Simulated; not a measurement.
The system is Nb2O5.

```
Nb O
1.0
     3.09110   -2.62631    0.00000
     3.09110    2.62631    0.00000
    -2.80016    0.00000    5.13074
Nb O
2 5
Direct
  0.15030 0.22909 0.29506
  0.77091 0.84970 0.70494
  0.36268 0.79107 0.35373
  0.76211 0.88408 0.03605
  0.11592 0.23789 0.96395
  0.20893 0.63732 0.64627
  0.71714 0.28286 0.50000
```

The cell comes from a database or a generator and needn't be the stable form of this composition.

Base run:

| Property | Result |
| --- | --- |
| Program | unnamed code |
| Functional | LDA |
| Potentials or basis | all-electron LAPW, scalar-relativistic |
| Cutoff | 399 eV (chosen from the basis error) |
| Basis error allowed | 0.002 eV/atom |
| k mesh | 7 × 7 × 5 |
| Occupations | fermi-dirac, width 0.05 eV |
| Spin | no spin polarisation |

Its results: band gap on the k mesh 1.87 eV, indirect (least direct gap 2.36 eV); pressure -16.6 GPa; largest force 1.114 eV/Å.

**Question.** The run is repeated on the same cell with these changes: functional from LDA to PBEsol. What comes out?

**Answer.** Band gap on the k mesh 1.89 eV, indirect (least direct gap 2.39 eV); pressure -11.6 GPa; largest force 0.891 eV/Å.

PBEsol binds less tightly than LDA, so the same cell stands under more pressure.

Caveats: forces of over 1 eV/Å show positions far from the minimum, so gaps and moduli don't describe the material at rest (some runs).

A k mesh can miss the band edges.

Wall-clock times with 7 atoms in the input: LDA band structure, 2.4 min; PBEsol band structure, 2.5 min. They ran on 4 threads of Intel Xeon at 2.5 GHz (Skylake/Cascade Lake). Launch command: `dft run input.yaml --threads 4 --pin off --max-ram 12288MiB --backend cpu --events-out ev --progress --plain --runs-dir out`. The times give a sense of scale, and aren't a controlled comparison. The hosts were shared, so the times are rough. The program was a development build.
